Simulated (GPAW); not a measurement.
Ag3Au:

```
CELL_PARAMETERS angstrom
4.11109 0.00000 0.00000
0.00000 4.11109 0.00000
0.00000 0.00000 4.11109
ATOMIC_POSITIONS crystal
Au 0.00000 0.00000 0.00000
Ag 0.50000 0.50000 0.00000
Ag 0.00000 0.50000 0.50000
Ag 0.50000 0.00000 0.50000
```

The cell comes from a database or a generator and needn't be the stable form of this composition.

- Program: GPAW 26.7.0
- Task: relaxation of cell and atoms
- Functional: PBEsol
- Dispersion: D4
- Potentials or basis: PAW data sets generated in the run's folder for this functional
- Cutoff: 600 eV
- Basis: pw
- k mesh: 6 × 6 × 6
- Occupations: fermi-dirac, width 0.05 eV
- Spin: no spin polarisation

At the start: pressure -7.2 GPa; volume 17.37 Å³/atom.

Task: How do energy, volume and symmetry change on relaxing?

Result: Over 4 steps the energy falls by 23.7 meV/atom and the volume is 16.39 Å³/atom (-5.6 %); space group Pm-3m (No. 221, to 0.05 Å).

The path:
| step | energy change (eV) | largest force (eV/Å) | pressure (GPa) | volume (Å³) |
| --- | --- | --- | --- | --- |
| 1 | 0.0000 | 0.0000 | -7.20 | 69.48 |
| 2 | -0.0245 | 0.0000 | -6.32 | 68.90 |
| 3 | -0.0936 | 0.0000 | 0.96 | 65.11 |
| 4 | -0.0949 | 0.0000 | -0.09 | 65.57 |

Final structure:
```
Au Ag
1.0
     4.03253    0.00000    0.00000
     0.00000    4.03253    0.00000
     0.00000    0.00000    4.03253
Au Ag
1 3
Direct
  0.00000 0.00000 0.00000
  0.50000 0.50000 0.00000
  0.00000 0.50000 0.50000
  0.50000 0.00000 0.50000
```

Caveat: with these Cu and Au data sets, volumes or pressures lay over 1.5 % or 2 GPa off other programs in two to four cells of ten; the real-space grid changes only in steps as the cell moves; pairwise dispersion overbinds metals, which lowers pressure and volume.

Time and hardware: the PBEsol+D4 cell relaxation behind this (4 atoms in its input) took 2.8 min (wall time) on one thread of Arm Neoverse V2. The host was shared with other jobs, which can slow a run.
